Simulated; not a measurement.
Wanted: the native input for a run.

* Task: relaxation of cell and atoms
* Functional: r2SCAN
* Potentials or basis: built-in PAW
* Cutoff: 500 eV (not typed: the program's choice for these potentials)
* k mesh: 11 × 11 × 11
* Occupations: fermi-dirac, width 0.05 eV
* Spin: no spin polarisation
* Target pressure: 30 GPa
* Target pressure (GPa): 30

Crystal: CuPt.

```
Pt Cu
1.0
     1.36230    0.78652    4.24445
    -1.36230    0.78652    4.24445
     0.00000   -1.57305    4.24445
Pt Cu
1 1
Direct
  0.50000 0.50000 0.50000
  0.00000 0.00000 0.00000
```

The cell comes from a database or a generator and needn't be the stable form of this composition.

The input as run:

input.yaml

```yaml
crystal:
  lattice:
    - [1.3622969706, 0.7865225227, 4.24445499]
    - [-1.3622969706, 0.7865225227, 4.24445499]
    - [0.0, -1.5730450454, 4.24445499]
  atoms:
    - { symbol: Pt, position: [0.5, 0.5, 0.5] }
    - { symbol: Cu, position: [0.0, 0.0, 0.0] }
hamiltonian:
  xc: r2scan
  pseudopotentials: { kind: paw }
kpoints:
  mp_grid: { grid: [11, 11, 11] }
scf:
  occupations: { method: fermi_dirac, width: 0.05 }
output:
  forces: true
  stress: true
  eigenvalues: true
relax:
  f_tol: 0.01
  max_steps: 40
  cell: { stress_tol: 0.05, p_target: 30.0 }
```

Potentials or basis: built-in PAW.

Launch:

```sh
$ dft run input.yaml --threads 2 --pin off --max-ram 5632MiB --backend cpu --events-out ev --progress --plain --runs-dir out
```

It gave:

| Item | Value |
| --- | --- |
| Relaxed volume | 12.26 Å³/atom |
| Relaxed cell | a = 4.348 Å, b = 4.348 Å, c = 4.348 Å, α = 35.30°, β = 35.30°, γ = 35.30° |
| Space group after relaxing (to 0.05 Å) | R-3m (No. 166) |
| Energy change on relaxing (the enthalpy is what falls) | +114.1 meV/atom |
| Ionic steps | 9 |
| Pressure after relaxing | 30.0 GPa |
| Band gap on the k mesh | none (metal or under the smearing width) |

Caveat: the plane-wave basis is chosen anew once the cell has moved, so the energies of steps on either side of that aren't comparable; the PAW data sets come from PBE, with cores solved anew for the run's functional, which leaves a small shift of forces and pressure.

Wall time 49 s on 2 threads of Arm Neoverse V2 (shared host), peak memory 0.45 GiB.
